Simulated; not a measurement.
Set up this calculation, as the native input.

```yaml
Task: band structure
Functional: PBEsol
Potentials_or_basis: built-in PAW
Cutoff: "420 eV (not typed: the program's choice for these potentials)"
k_mesh: 11 × 11 × 11
Occupations: fermi-dirac, width 0.05 eV
Spin: collinear spin, ferromagnetic start
Starting_moments: "[0.0, 1.0] μB"
Path: "[[\"G\", \"L\", \"B1\"], [\"B\", \"Z\", \"G\", \"X\"], [\"Q\", \"F\", \"P1\", \"Z\"], [\"L\", \"P\"]]"
Points_for_each_segment_of_the_path: 14
```

Crystal: NiPt.

```
Pt Ni
1.0
     1.35360    0.78150    4.22965
    -1.35360    0.78150    4.22965
     0.00000   -1.56300    4.22965
Pt Ni
1 1
Direct
  0.50000 0.50000 0.50000
  0.00000 0.00000 0.00000
```

The cell comes from a database or a generator and needn't be the stable form of this composition.

One way to write it, as run:

input.yaml

```yaml
crystal:
  lattice:
    - [1.3535998424, 0.7815012334, 4.2296453483]
    - [-1.3535998424, 0.7815012334, 4.2296453483]
    - [0.0, -1.5630024668, 4.2296453483]
  atoms:
    - { symbol: Pt, position: [0.5, 0.5, 0.5] }
    - { symbol: Ni, position: [0.0, 0.0, 0.0], spin: 1.0 }
hamiltonian:
  xc: pbesol
  pseudopotentials: { kind: paw }
magnetization:
  spin_polarized: true
kpoints:
  mp_grid: { grid: [11, 11, 11] }
  band_path:
    path:
      - [[0.0, 0.0, 0.0], [0.5, 0.0, 0.0], [0.5, 0.1894260331, -0.1894260331]]
      - [[0.8105739669, 0.5, 0.1894260331], [0.5, 0.5, 0.5], [0.0, 0.0, 0.0], [0.3447130166, 0.0, -0.3447130166]]
      - [[0.6552869834, 0.3447130166, 0.0], [0.5, 0.5, 0.0], [0.6552869834, 0.6552869834, 0.1894260331], [0.5, 0.5, 0.5]]
      - [[0.5, 0.0, 0.0], [0.8105739669, 0.3447130166, 0.3447130166]]
    npoints: 14
scf:
  occupations: { method: fermi_dirac, width: 0.05 }
  n_extra_bands: 6
output:
  forces: true
  stress: true
  eigenvalues: true
  fatbands: true
```

Potentials or basis: built-in PAW.

Run with:

```bash
$ dft run input.yaml --threads 2 --pin off --max-ram 5632MiB --backend cpu --events-out ev --progress --plain --runs-dir out
```

Results of the run:

- Pressure: -7.2 GPa
- Band gap on the k mesh: none (metal or under the smearing width)
- Net moment: 1.03 μB per cell
- Absolute moment: 1.13 μB per cell
- Site moments: Pt +0.25; Ni +0.83 μB

Caveat: spin-orbit coupling is left out, which moves the levels of the heavy elements; the PAW data sets come from PBE, with cores solved anew for the run's functional, which leaves a small shift of forces and pressure.

It took 10 s on 2 threads of AMD EPYC 7R13 Processor (Zen 3) (shared host), peak memory 0.48 GiB.
